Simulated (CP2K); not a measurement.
# CsBr (Fm-3m) in CP2K: a series of runs

Runs on CsBr. Level: PBE. Tasks: single point.

Everything below comes from runs of CP2K 2026.2. Logs are shortened: lines on timing, memory, paths and dates and some standing lists are left out, and cuts for length are marked.

### Step 1. The crystal as given

It takes space group Fm-3m (No. 225, cubic). The conventional cell has a = 7.322 Å, b = 7.322 Å, c = 7.322 Å, α = 90.00°, β = 90.00°, γ = 90.00°. Cs (site symmetry m-3m) has 6 Br at 3.66 Å as nearest neighbours. Br (site symmetry m-3m) is surrounded by 6 Cs at 3.66 Å.

The cell comes from a database or a generator and needn't be the stable form of this composition.

### Step 2. Single point, PBE

Contents of csbr_scf.inp:

```
&GLOBAL
  PROJECT csbr_scf
  RUN_TYPE ENERGY_FORCE
  PRINT_LEVEL LOW
&END GLOBAL
&FORCE_EVAL
  METHOD QS
  STRESS_TENSOR ANALYTICAL
  &DFT
    BASIS_SET_FILE_NAME BASIS_MOLOPT
    POTENTIAL_FILE_NAME GTH_POTENTIALS
    &MGRID
      CUTOFF 450
      REL_CUTOFF 60
      NGRIDS 4
    &END MGRID
    &QS
      METHOD GPW
      EPS_DEFAULT 1.0E-9
    &END QS
    &KPOINTS
      SCHEME MONKHORST-PACK 6 6 6
      GAMMA_CENTERED T
      SYMMETRY T
      SYMMETRY_BACKEND SPGLIB
    &END KPOINTS
    &SCF
      SCF_GUESS ATOMIC
      EPS_SCF 1.0E-6
      MAX_SCF 100
      ADDED_MOS 10
      CHOLESKY OFF
      EPS_EIGVAL 1.0E-7
      &DIAGONALIZATION ON
        ALGORITHM STANDARD
      &END DIAGONALIZATION
      &MIXING ON
        METHOD BROYDEN_MIXING
        ALPHA 0.4
        BETA 1.5
        NBUFFER 8
      &END MIXING
      &SMEAR ON
        METHOD FERMI_DIRAC
        ELECTRONIC_TEMPERATURE [K] 580.226
      &END SMEAR
    &END SCF
    &XC
      &XC_FUNCTIONAL
        &GGA_X_PBE
        &END GGA_X_PBE
        &GGA_C_PBE
        &END GGA_C_PBE
      &END XC_FUNCTIONAL
    &END XC
    &PRINT
      &KPOINTS ON
      &END KPOINTS
      &MULLIKEN ON
      &END MULLIKEN
      &MO ON
        ENERGIES T
        OCCUPATION_NUMBERS T
        &EACH
          QS_SCF 0
        &END EACH
        ADD_LAST NUMERIC
      &END MO
    &END PRINT
  &END DFT
  &SUBSYS
    &CELL
      ABC 5.1774854332 5.1774854332 5.1774854332
      ALPHA_BETA_GAMMA 59.9999999999 60.0000000000 60.0000000001
      PERIODIC XYZ
    &END CELL
    &COORD
      SCALED
      Cs  0.0000000000 0.0000000000 0.0000000000
      Br  0.5000000000 0.5000000000 0.5000000000
    &END COORD
    &KIND Cs
      BASIS_SET DZVP-MOLOPT-SR-GTH-q9
      POTENTIAL GTH-PBE-q9
    &END KIND
    &KIND Br
      BASIS_SET DZVP-MOLOPT-SR-GTH-q7
      POTENTIAL GTH-PBE-q7
    &END KIND
    &PRINT
      &ATOMIC_COORDINATES ON
      &END ATOMIC_COORDINATES
      &CELL ON
      &END CELL
    &END PRINT
  &END SUBSYS
  &PRINT
    &FORCES ON
    &END FORCES
    &STRESS_TENSOR ON
    &END STRESS_TENSOR
  &END PRINT
&END FORCE_EVAL
```

Potentials or basis: GTH_POTENTIALS Cs GTH-PBE-q9, Br GTH-PBE-q7; DZVP-MOLOPT-SR-GTH basis.

Run with:

```console
OMP_NUM_THREADS=1 cp2k.psmp -i csbr_scf.inp -o csbr_scf.out
```

csbr_scf.out:

```text

 CP2K| version string:                                       CP2K version 2026.2
 CP2K| Input file name                                              csbr_scf.inp

 GLOBAL| Force Environment number                                              1
 GLOBAL| Basis set file name                                        BASIS_MOLOPT
 GLOBAL| Potential file name                                      GTH_POTENTIALS
 GLOBAL| MM Potential file name                                     MM_POTENTIAL
 GLOBAL| Coordinate file name                                      __STD_INPUT__
 GLOBAL| Method name                                                        CP2K
 GLOBAL| Project name                                                   csbr_scf
 GLOBAL| Run type                                                   ENERGY_FORCE
 GLOBAL| FFT library                                                       FFTW3
 GLOBAL| Diagonalization library                                       ScaLAPACK
 GLOBAL| Cholesky decomposition library                                ScaLAPACK
 GLOBAL| DGEMM library                                                      BLAS
 GLOBAL| Direct generalized diagonalization requested                          F
 GLOBAL| Matrix multiplication library                                 ScaLAPACK
 GLOBAL| Global print level                                                  LOW
 GLOBAL| Total number of message passing processes                             1
 GLOBAL| Number of threads for this process                                    1
 GLOBAL| CPU model name                                                  UNKNOWN

 CELL| Volume [angstrom^3]:                                            98.139007
 CELL| Vector a [angstrom]:       5.177     0.000     0.000   |a| =     5.177485
 CELL| Vector b [angstrom]:       2.589     4.484     0.000   |b| =     5.177485
 CELL| Vector c [angstrom]:       2.589     1.495     4.227   |c| =     5.177485
 CELL| Angle (b,c), alpha [degree]:                                    60.000000
 CELL| Angle (a,c), beta  [degree]:                                    60.000000
 CELL| Angle (a,b), gamma [degree]:                                    60.000000
 CELL| Numerically orthorhombic:                                              NO
 CELL| Periodicity                                                           XYZ

 CELL_REF| Volume [angstrom^3]:                                        98.139007
 CELL_REF| Vector a [angstrom     5.177     0.000     0.000   |a| =     5.177485
 CELL_REF| Vector b [angstrom     2.589     4.484     0.000   |b| =     5.177485
 CELL_REF| Vector c [angstrom     2.589     1.495     4.227   |c| =     5.177485
 CELL_REF| Angle (b,c), alpha [degree]:                                60.000000
 CELL_REF| Angle (a,c), beta  [degree]:                                60.000000
 CELL_REF| Angle (a,b), gamma [degree]:                                60.000000
 CELL_REF| Numerically orthorhombic:                                          NO
 CELL_REF| Periodicity                                                       XYZ

 GENERATE|  Preliminary Number of Bonds generated:                             0
 GENERATE|  Achieved consistency in connectivity generation.

 *******************************************************************************
 *******************************************************************************
 **            Copyright (C) by CP2K developers group (2000-2026)             **
 *******************************************************************************

 TOTAL NUMBERS AND MAXIMUM NUMBERS

  Total number of            - Atomic kinds:                                   2
                             - Atoms:                                          2
                             - Shell sets:                                     2
                             - Shells:                                        11
                             - Primitive Cartesian functions:                 10
                             - Cartesian basis functions:                     29
                             - Spherical basis functions:                     27

  Maximum angular momentum of- Orbital basis functions:                        2
                             - Local part of the GTH pseudopotential:          2
                             - Non-local part of the GTH pseudopotential:      4

 MODULE QUICKSTEP: ATOMIC COORDINATES IN ANGSTROM

   Atom Kind Element         X             Y             Z       Z(eff)     Mass
      1    1 Cs   55      0.000000      0.000000      0.000000   9.0000 132.9055
      2    2 Br   35      5.177485      2.989223      2.113700   7.0000  79.9040

 SCF PARAMETERS         Density guess:                                    ATOMIC
                        --------------------------------------------------------
[... 14 lines left out ...]
                        --------------------------------------------------------
                        Smear method:                                FERMI_DIRAC
                        Electronic temperature [K]:                        580.2
                        Electronic temperature [a.u.]:                  1.84E-03
                        Accuracy threshold:                             1.00E-10
                        --------------------------------------------------------
                        No outer SCF

 *******************************************************************************
                                    Kpoints
 *******************************************************************************
 BRILLOUIN| K-point scheme                                        Monkhorst-Pack
 BRILLOUIN| K-Point grid                                             6    6    6
 BRILLOUIN| Gamma-centered k-point mesh                                     ON
 BRILLOUIN| K-point symmetry accuracy                               0.100000E-05
 BRILLOUIN| K-Point point group symmetrization                                ON
 BRILLOUIN| Symmetry backend                                             SPGLIB
 BRILLOUIN| Symmetry reduction method                                    SPGLIB
 BRILLOUIN| Wavefunction type                                            COMPLEX
 BRILLOUIN| List of Kpoints [2 Pi/Bohr]                                       16
 BRILLOUIN| Number           Weight            X              Y              Z
 BRILLOUIN|     1           0.03704       -0.33333       -0.33333       -0.33333
 BRILLOUIN|     2           0.11111       -0.33333       -0.33333       -0.16667
 BRILLOUIN|     3           0.02778       -0.33333       -0.33333        0.00000
 BRILLOUIN|     4           0.11111       -0.33333       -0.33333        0.16667
 BRILLOUIN|     5           0.05556       -0.33333       -0.33333        0.33333
 BRILLOUIN|     6           0.11111       -0.33333       -0.33333        0.50000
[... 8 lines left out ...]
 BRILLOUIN|    15           0.01852        0.00000        0.00000        0.50000
 BRILLOUIN|    16           0.01389        0.00000        0.50000        0.50000
 *******************************************************************************

 Extrapolation method: initial_guess

 Number of electrons:                                                         16
 Number of occupied orbitals:                                                  8
 Number of molecular orbitals:                                                18

 Number of orbital functions:                                                 27
 Number of independent orbital functions:                                     27

 SCF WAVEFUNCTION OPTIMIZATION

  Step     Update method      Time    Convergence         Total energy    Change
  ------------------------------------------------------------------------------
     1 NoMix/Diag. 0.40E+00    1.0     0.73465686       -33.6813016679 -3.37E+01
     2 Broy./Diag. 0.40E+00    1.4     0.03098353       -33.3009145587  3.80E-01
     3 Broy./Diag. 0.40E+00    1.4     0.11786546       -33.5128319595 -2.12E-01
     4 Broy./Diag. 0.40E+00    1.4     0.01807645       -33.7104201310 -1.98E-01
     5 Broy./Diag. 0.40E+00    1.4     0.01611081       -33.6937905982  1.66E-02
     6 Broy./Diag. 0.40E+00    1.4     0.00396010       -33.6944126645 -6.22E-04
     7 Broy./Diag. 0.40E+00    1.4     0.00108993       -33.6870316404  7.38E-03
     8 Broy./Diag. 0.40E+00    1.4     0.00036464       -33.6874565333 -4.25E-04
     9 Broy./Diag. 0.40E+00    1.4     0.00006991       -33.6872015057  2.55E-04
    10 Broy./Diag. 0.40E+00    1.4     0.00008563       -33.6873169441 -1.15E-04
    11 Broy./Diag. 0.40E+00    1.4     0.00005088       -33.6872910077  2.59E-05
    12 Broy./Diag. 0.40E+00    1.4     0.00003310       -33.6873123423 -2.13E-05
    13 Broy./Diag. 0.40E+00    1.4     0.00002447       -33.6873673146 -5.50E-05
    14 Broy./Diag. 0.40E+00    1.4     0.00000222       -33.6873861601 -1.88E-05
    15 Broy./Diag. 0.40E+00    1.4     0.00000194       -33.6873959843 -9.82E-06
    16 Broy./Diag. 0.40E+00    1.4     0.00000010       -33.6873980510 -2.07E-06

  *** SCF run converged in    16 steps ***

  Electronic density on regular grids:        -15.9999999997        0.0000000003
  Core density on regular grids:               15.9999999765       -0.0000000235
  Total charge density on r-space grids:       -0.0000000232
  Total charge density g-space grids:          -0.0000000232

  Overlap energy of the core charge distribution:               0.00000000000000
  Self energy of the core charge distribution:                -69.95950835992178
  Core Hamiltonian energy:                                     14.47048870316757
  Hartree energy:                                              27.66507189617742
  Exchange-correlation energy:                                 -5.86345029039165
  Electronic entropic energy:                                  -0.00000000000005
  Fermi energy:                                                 0.12479511425155

  Total energy:                                               -33.68739805096850
  Total energy (extrapolated to T->0):                        -33.68739805096848

 MO| EIGENVALUES AND OCCUPATION NUMBERS FOR K POINT 1
 MO|
 MO|  Index      Eigenvalue [a.u.]        Eigenvalue [eV]             Occupation
 MO|      1              -0.710999             -19.347276               2.000000
 MO|      2              -0.438448             -11.930765               2.000000
 MO|      3              -0.227673              -6.195307               2.000000
 MO|      4              -0.226332              -6.158804               2.000000
 MO|      5              -0.226332              -6.158802               2.000000
 MO|      6              -0.016818              -0.457642               2.000000
[... 335 lines left out ...]
 MO|     17               0.675713              18.387073               0.000000
 MO|     18               0.803905              21.875374               0.000000
 MO| Sum:                                                              16.000000
 MO| E(Fermi):            0.124795 a.u.          3.395848 eV
 MO| Band gap:            0.163223 a.u.          4.441534 eV

 [... the levels of further k-points ...]

 !-----------------------------------------------------------------------------!
                     Mulliken Population Analysis

 #  Atom  Element  Kind  Atomic population                           Net charge
       1     Cs       1          8.285203                              0.714797
       2     Br       2          7.714797                             -0.714797
 # Total charge                             16.000000                 -0.000000

 !-----------------------------------------------------------------------------!

 ENERGY| Total FORCE_EVAL ( QS ) energy [hartree]            -33.687398935539498

 FORCES| Atomic forces [hartree/bohr]
 FORCES|   Atom     x               y               z               |f|
 FORCES|      1  5.73979731E-15  1.03569070E-14  2.07484385E-14   2.38895060E-14
 FORCES|      2 -7.85002558E-15 -4.16167642E-15  3.81886514E-15   9.67089361E-15
 FORCES| Sum    -2.11022827E-15  6.19523061E-15  2.45673037E-14
 FORCES| Total atomic force                                       2.54241294E-14

 STRESS| Analytical stress tensor [bar]
 STRESS|                        x                   y                   z
 STRESS|      x        4.34084497152E+03  -7.36221402650E-03   3.05300663358E-02
 STRESS|      y       -7.36221402650E-03   4.34089107750E+03  -2.44118208057E-01
 STRESS|      z        3.05300663358E-02  -2.44118208057E-01   4.34209882051E+03
 STRESS| 1/3 Trace                                             4.34127828984E+03
 STRESS| Determinant                                           8.18187548882E+10

 STRESS| Eigenvectors and eigenvalues of the analytical stress tensor [bar]
 STRESS|                        1                   2                   3
 STRESS| Eigenvalues   4.34084247673E+03   4.34084533961E+03   4.34214705318E+03
 STRESS|      x           0.626414774585     -0.779117630342      0.024088343075
 STRESS|      y           0.767888393331      0.611485018109     -0.190875582555
 STRESS|      z           0.133984870669      0.138064444082      0.981318635160
```

It took 26 s on 1 thread of Arm Neoverse V1, shared host; peak memory 0.39 GiB.

What came out:

| Quantity | Value |
| --- | --- |
| Free energy | -916.6807 eV |
| Pressure | 0.4 GPa |
| Band gap on the k mesh | 4.44 eV, direct |
| Mulliken charges | Cs +0.71; Br -0.71 e |

Caveat: Mulliken charges move with the basis; spin-orbit coupling is left out, which moves the levels of the heavy elements; the basis of atomic orbitals isn't converged, which shifts pressures, moduli and gaps.

[end of part 1 of 2]
